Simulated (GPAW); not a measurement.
Runs of GPAW 26.7.0 on LaTe. The structure is cubic, space group Fm-3m (No. 225). Conventional cell: a = 6.436 Å, b = 6.436 Å, c = 6.436 Å, α = 90.00°, β = 90.00°, γ = 90.00°. Around La (site symmetry m-3m) lie 6 Te at 3.22 Å. Around Te (site symmetry m-3m) lie 6 La at 3.22 Å. 

| task | level | potentials or basis | spin | cell | k mesh | optimizer | fmax | max steps | convergence | band path | pressure (GPa) |
| --- | --- | --- | --- | --- | --- | --- | --- | --- | --- | --- | --- |
| relaxation of cell and atoms | LDA | the program's PAW data sets (release 1.2.1) made for this functional, pw | off | relaxed | 7 × 7 × 7 | BFGS | 0.01 eV/Å | 60 | density=1e-05 forces=0.0001 | - | 0.0 |
| band structure | r2SCAN | GPAW PAW data sets (gpaw-data 1.2.1), pw | off | as given | 7 × 7 × 7 | - | - | - | - | GXWKGLUWLK,UX | (a) |
| band structure | LDA | the program's PAW data sets (release 1.2.1) made for this functional, pw | off | as given | 7 × 7 × 7 | - | - | - | - | GXWKGLUWLK,UX | -2.6 |
| band structure | r2SCAN | GPAW PAW data sets (gpaw-data 1.2.1), pw | SOC, no magnetisation | as given | 5 × 5 × 5 | - | - | - | - | GXWKGLUWLK,UX | 1.6 |

Alike in all rows: cutoff (eV) 800; smearing fermi-dirac 0.05 eV.

Estimate the missing entries.

(a) 1.7.

Caveats: one-centre terms of the f shell are cut off; the PAW data sets were made with another functional, which shifts forces and pressure a little (some runs); the real-space grid changes only in steps as the cell moves (some runs); spin-orbit coupling was added after a scalar SCF, so levels and gaps hold it while energy, forces, pressure and moments don't (some runs).

Runs at the PBE level aren't shown here.

Wall times with 2 atoms in the input: LDA cell relaxation, 1.8 min; LDA band structure, 2.2 min; r2SCAN band structure (2 runs), 5.4 to 6.6 min each. They ran on one thread of Arm Neoverse V1. This isn't a like-for-like benchmark. The hosts were shared with other jobs.
